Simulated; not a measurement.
The calculation used an electronic-structure code, DFT PBE, scalar-relativistic, plane waves, PAW. All cells share a 420 eV cutoff and Γ-centred k meshes spaced at most 0.3 Å⁻¹ (0.19 for metals, 2π included).

These are static lattice energies at zero pressure. Larger cells and other orderings weren't all tried, so the list isn't exhaustive. The k mesh leaves about 4 meV/atom of noise in metals. Spin–orbit coupling is left out. No run is spin-polarised.

4 distinct structures were compared, and only named types are asked about.

(1) Which is lower for Ge₂Pt, the cubic Laves (C15) or the cuprite structure, and by how much?

## Answers

(1) The cuprite structure, by 164 meV/atom. It takes 26.5 Å³/atom against 17.9.

Time and hardware: 7 of the runs behind this (PBE cell relaxation) took 16 s to 4.4 min of wall time each (median 32 s), on 1 to 4 threads of AMD EPYC 9R45 (Zen 5), where recorded. Some shared hosts; development build.
